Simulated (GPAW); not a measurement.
# Hf2AlSi (Amm2) in GPAW: a series of runs

One crystal, Hf2AlSi, is run at these levels: PBEsol; tasks: single point.

Program: GPAW 26.7.0. These are calculated values, not measurements. Logs are shortened: lines on timing, memory, paths and dates and some standing lists are left out, and cuts for length are marked. The log counts tension as positive stress, the text compression.

### Step 1. The crystal as given

It takes space group Amm2 (No. 38, orthorhombic). Conventional cell: a = 3.675 Å, b = 3.629 Å, c = 10.085 Å, α = 90.00°, β = 90.00°, γ = 90.00°. Around Hf (site symmetry mm2) lie 4 Al at 2.67 Å and 3 Si at 2.77 to 2.91 Å. Hf (site symmetry mm2) has 4 Si at 2.67 Å and 3 Al at 2.78 to 2.90 Å as nearest neighbours. Si (site symmetry mm2) is surrounded by 2 Al at 2.43 Å and 5 Hf at 2.67 to 2.77 Å. Al (site symmetry mm2) has 2 Si at 2.43 Å and 5 Hf at 2.67 to 2.78 Å as nearest neighbours.

The cell comes from a database or a generator and needn't be the stable form of this composition.

### Step 2. Single point, PBEsol, 16.81 Å³/atom

run.py

```python
from ase import Atoms
from ase.dft.bandgap import bandgap
from ase.io import write
from ase.units import GPa
from gpaw import GPAW, PW, setup_paths

setup_paths.insert(0, '.')

atoms = Atoms(['Hf', 'Hf', 'Si', 'Al'],
              cell=[[3.67457088, 0.0, 0.0],
                    [0.0, 1.81448256, 5.042673],
                    [0.0, -1.81448256, 5.042673]],
              scaled_positions=[[0.0, 0.14667, 0.14667],
                                [0.5, 0.853821, 0.853821],
                                [0.0, 0.421172, 0.421172],
                                [0.5, 0.578337, 0.578337]],
              pbc=True)

calc = GPAW(mode=PW(600),
            xc='PBEsol',
            kpts={'size': (5, 6, 6), 'gamma': True},
            occupations={'name': 'fermi-dirac', 'width': 0.05},
            nbands=31,
            convergence={'density': 1e-05, 'energy': 1e-05},
            maxiter=150,
            txt='gpaw.txt')
atoms.calc = calc
energy = atoms.get_potential_energy()
forces = atoms.get_forces()
stress = atoms.get_stress()
calc.write('gs.gpw')
write('result.traj', atoms)
print(f'Energy: {energy:.6f} eV')
print('Forces (eV/A):')
print(forces.round(4))
print('Stress (GPa):', (stress / GPa).round(3))
print('Fermi level:', round(calc.get_fermi_level(), 4), 'eV')
print(f'Gap: {bandgap(calc)[0]:.4f} eV, direct: {bandgap(calc, direct=True)[0]:.4f} eV')
```

Potentials or basis: PAW data sets generated in the run's folder for this functional, pw.

Run with:

```
> gpaw-setup -f PBEsol Al Hf Si
> OMP_NUM_THREADS=1 python run.py
```

gpaw.txt:

```text
__  _  _
 | _ |_)|_||  |
 |__||  | ||/\| - 26.7.0

Input parameters:
  mode=PW(ecut=600.0),
  convergence={'density': 1e-05, 'energy': 1e-05},
  kpts=MonkhorstPack(size=(5, 6, 6), gamma=True),
  maxiter=150,
  nbands=31,
  occupations=Occupations(name='fermi-dirac', width=0.05),
  xc=XC(name='PBEsol')

Diagonalizing LCAO Hamiltonian
Converting LCAO to pw mode

           Hf

           Al

       Si

       Hf

Atoms  # Å, Bohr magnetons
|   | symbol |        x |         y |        z |    initial magnetic moments |
|---|--------|----------|-----------|----------|-----------------------------|
| 0 |     Hf | 0.000000 | -0.000000 | 1.479218 | ( 0.0000,  0.0000,  0.0000) |
| 1 |     Hf | 1.837285 | -0.000000 | 8.611080 | ( 0.0000,  0.0000,  0.0000) |
| 2 |     Si | 0.000000 |  0.000000 | 4.247665 | ( 0.0000,  0.0000,  0.0000) |
| 3 |     Al | 1.837285 |  0.000000 | 5.832729 | ( 0.0000,  0.0000,  0.0000) |

Unit cell  # Å
| periodic |        x |         y |        z |  lengths |    angles |
|----------|----------|-----------|----------|----------|-----------|
|      yes | 3.674571 |  0.000000 | 0.000000 | 3.674571 | 39.580054 |
|      yes | 0.000000 |  1.814483 | 5.042673 | 5.359188 | 90.000000 |
|      yes | 0.000000 | -1.814483 | 5.042673 | 5.359188 | 90.000000 |

Number of symmetries: 4
Symmetry operations  # r_c * U_cc + t_c -> r_c
|   | kind |            matrix            |
|---|------|------------------------------|
| 0 |  E   |  1, 0, 0,  0, 1, 0,  0, 0, 1 |
| 1 |  σ   |  1, 0, 0,  0, 0, 1,  0, 1, 0 |
| 2 |  σ   | -1, 0, 0,  0, 1, 0,  0, 0, 1 |
| 3 |  C2  | -1, 0, 0,  0, 0, 1,  0, 1, 0 |

BZ-sampling:
  Number of BZ points: 180
  Number of IBZ points: 39

  Monkhorst-Pack size: [5, 6, 6]
  Monkhorst-Pack shift: [0.0, 0.08333333333333333, 0.08333333333333333]

K-points  # in reciprocal-cell coordinates
|     |                                coordinates |     weight |
|-----|--------------------------------------------|------------|
|   0 | (  0.00000000,   0.00000000,   0.00000000) | 0.00555556 |
|   1 | (  0.00000000,   0.16666667,  -0.16666667) | 0.01111111 |
|   2 | (  0.00000000,   0.16666667,   0.00000000) | 0.02222222 |
|   3 | (  0.00000000,   0.16666667,   0.16666667) | 0.01111111 |
|   4 | (  0.00000000,   0.33333333,  -0.33333333) | 0.01111111 |
|   5 | (  0.00000000,   0.33333333,  -0.16666667) | 0.02222222 |
|   6 | (  0.00000000,   0.33333333,   0.00000000) | 0.02222222 |
|   7 | (  0.00000000,   0.33333333,   0.16666667) | 0.02222222 |
|   8 | (  0.00000000,   0.33333333,   0.33333333) | 0.01111111 |
|   9 | (  0.00000000,   0.50000000,   0.00000000) | 0.01111111 |
| ... |                                            |            |
|  38 | (  0.40000000,   0.50000000,   0.50000000) | 0.01111111 |

Plane wave coefficients: 2264
Cutoff: 600.0 eV

Spin-components: 1 (collinear spins)
Bands:           31
Projectors:      22
Spin-degeneracy: 2
Datatype:        complex128

Parallelization:
  kpt:    1
  domain: 1
  band:   1

Density:
  Valence electrons: 31.0
  Components: 1
  Grid points: [21 32 32]
  Charge: 0.0  # |e|

Potential:
  Grid points: [21 32 32]

species:
  Hf:
    name:    Hafnium
    Z:       72.0
    valence: 12
    core:    60
    charge:  0.0  # [|e|]
    compensation charges:
      type: gauss
      rc: 0.41  # [Å]
      lmax: 2
    cutoffs:
      filter: 2.36  # [Å]
      core: 4.02  # [Å]
    projectors
    | kind |    occ | energy [eV] | rcut [Å] |
    |------|--------|-------------|----------|
    |   5s |  2.000 |     -66.855 |    1.397 |
    |   6s |  2.000 |      -5.120 |    1.397 |
    |   5p |  6.000 |     -35.615 |    1.307 |
    |   6p |  0.000 |      -1.375 |    1.307 |
    |   5d |  2.000 |      -2.724 |    1.334 |
    |    d |        |      24.487 |    1.334 |

    Using partial waves for Hf as LCAO basis

  Si:
    name:    Silicon
    Z:       14.0
    valence: 4
    core:    10
    charge:  0.0  # [|e|]
    compensation charges:
      type: gauss
      rc: 0.33  # [Å]
      lmax: 2
    cutoffs:
      filter: 1.86  # [Å]
      core: 2.06  # [Å]
    projectors
    | kind |    occ | energy [eV] | rcut [Å] |
    |------|--------|-------------|----------|
    |   3s |  2.000 |     -10.768 |    1.058 |
    |   3p |  2.000 |      -4.057 |    1.058 |
    |    s |        |      16.444 |    1.058 |
    |    p |        |      23.155 |    1.058 |
    |    d |        |       0.000 |    1.058 |

    Using partial waves for Si as LCAO basis

  Al:
    name:    Aluminium
    Z:       13.0
    valence: 3
    core:    10
    charge:  0.0  # [|e|]
    compensation charges:
      type: gauss
      rc: 0.34  # [Å]
      lmax: 2
    cutoffs:
      filter: 1.91  # [Å]
      core: 2.36  # [Å]
    projectors
    | kind |    occ | energy [eV] | rcut [Å] |
    |------|--------|-------------|----------|
    |   3s |  2.000 |      -7.715 |    1.085 |
    |   3p |  1.000 |      -2.689 |    1.085 |
    |    s |        |      19.497 |    1.085 |
    |    p |        |      24.522 |    1.085 |
    |    d |        |       0.000 |    1.085 |

    Using partial waves for Al as LCAO basis

Reference energy: -833986.575072  # eV

eigensolver:
  PPCG
  Converge bands: occupied
  niter=2

density mixing:
  MSR1-Mixer
  Pratt-step length: 0.05
  Maximum mixing coefficient: 0.75
  Old densities: 10
  SVD Regularization: 0.005
  Good broyden scale: 1.0
  Trust region scale: 1.0
  Backstep threshold: 4.0
  History deletion threshold: 6.0
  Fourier metric: weight=20.0, sigma=0.015

occupation numbers:
  Fermi-Dirac:
    width: 0.0500  # eV

poisson solver:
  ecut: 4800.0  # eV

xc functional:
  name: PBEsol with 2 nearest neighbor stencil

convergence criteria:
[... 6 lines left out ...]
|iter     | |      energy | eigst |  dens |
|---------|-|-------------|-------|-------|
|iter:   1| |  -28.860954 | +0.04 |       |
|iter:   2| |  -28.754614 | -2.44 | -1.17 |
|iter:   3| |  -28.425724 | -1.48 | -1.21 |
|iter:   4| |  -28.450396 | -2.86 | -1.75 |
|iter:   5| |  -28.447521 | -3.38 | -1.99 |
|iter:   6| |  -28.445629 | -3.76 | -2.15 |
|iter:   7| |  -28.445628 | -5.09 | -3.10 |
|iter:   8| |  -28.445620c| -6.03 | -3.55 |
|iter:   9| |  -28.445620c| -7.65c| -4.10 |
|iter:  10| |  -28.445620c| -7.91c| -4.60 |
|iter:  11| |  -28.445620c| -8.52c| -5.15c|

Converged in 11 steps
Energy contributions relative to reference atoms: (reference = -833986.575072)

Energy contributions:
  Kinetic:          46.511430
  Coulomb:         -38.268747
  Zero:             -1.039349
  External:          0.000000
  Xc:              -35.643562
  Entropy:          -0.010785
  Spinorbit:         0.000000
  ----------------------------
  Free energy:     -28.451012
  Extrapolated:    -28.445620

dipole moment: (-21.300690, -0.000000, 0.155904)  # |e|*Ang

Fermi level: 9.858
Eigenvalues  # (at kpt = [0.000, 0.000, 0.000])
| band index |      eig [eV] | occ [0-2] |
|------------|---------------|-----------|
|          0 |       -51.327 |     2.000 |
|        ... |               |           |
|          7 |       -20.074 |     2.000 |
|          8 |        -0.894 |     2.000 |
|          9 |         4.081 |     2.000 |
|         10 |         6.699 |     2.000 |
|         11 |         7.780 |     2.000 |
|         12 |         8.581 |     2.000 |
|         13 |         8.713 |     2.000 |
|         14 |         9.437 |     2.000 |
|         15 |        11.318 |     0.000 |
|         16 |        11.472 |     0.000 |
|         17 |        11.923 |     0.000 |
|         18 |        12.464 |     0.000 |
|         19 |        12.942 |     0.000 |
|         20 |        13.379 |     0.000 |
|         21 |        13.673 |     0.000 |
|         22 |        14.838 |     0.000 |
|        ... |               |           |
|         30 |        20.822 |     0.000 |

No gap
No difference between direct/indirect transitions

Forces  # eV/Ang
|       x |       y |        z |
|---------|---------|----------|
| 0.00000 | 0.00000 |  0.52886 |  # Hf   0
| 0.00000 | 0.00000 | -0.48940 |  # Hf   1
| 0.00000 | 0.00000 | -0.02214 |  # Si   2
| 0.00000 | 0.00000 | -0.01734 |  # Al   3

Stress tensor  # eV/Ang^3
|         x |         y |         z |
|-----------|-----------|-----------|
| -0.088012 |  0.000000 |  0.000000 |
|  0.000000 | -0.068988 | -0.000000 |
|  0.000000 | -0.000000 | -0.008042 |

# Writing to gs.gpw (mode='')
```

Wall time 44 s (1 thread of Intel Xeon Platinum 8488C (Sapphire Rapids), shared host); peak memory 0.23 GiB.

What came out:

| Item | Value |
| --- | --- |
| Free energy | -28.4510 eV |
| Pressure | 8.8 GPa |
| Largest force | 0.529 eV/Å |
| Band gap on the k mesh | none (metal or under the smearing width) |

Caveat: the density grid can change from cell to cell, which puts small steps into energies and stress; the program warned that so skewed a cell can give wrong results.

### Step 3. Single point, PBEsol, 17.52 Å³/atom

run.py, as its differences from that of step 2:

```diff
@@ -9,5 +9,5 @@
 atoms = Atoms(['Hf', 'Hf', 'Si', 'Al'],
-              cell=[[3.67457088, 0.0, 0.0],
-                    [0.0, 1.81448256, 5.042673],
-                    [0.0, -1.81448256, 5.042673]],
+              cell=[[3.75112444, 0.0, 0.0],
+                    [0.0, 1.85228428, 5.042673],
+                    [0.0, -1.85228428, 5.042673]],
               scaled_positions=[[0.0, 0.14667, 0.14667],
```

Potentials or basis: PAW data sets generated in the run's folder for this functional, pw.

Run with:

```
> gpaw-setup -f PBEsol Al Hf Si
> OMP_NUM_THREADS=1 python run.py
```

It took 45 s on 1 thread of Intel Xeon Platinum 8488C (Sapphire Rapids), shared host; peak memory 0.24 GiB.

Results (log left out):

```yaml
Free_energy: -28.5914 eV
Pressure: 2.0 GPa
Largest_force: 0.285 eV/Å
Band_gap_on_the_k_mesh: none (metal or under the smearing width)
```

Caveat: the density grid can change from cell to cell, which puts small steps into energies and stress.
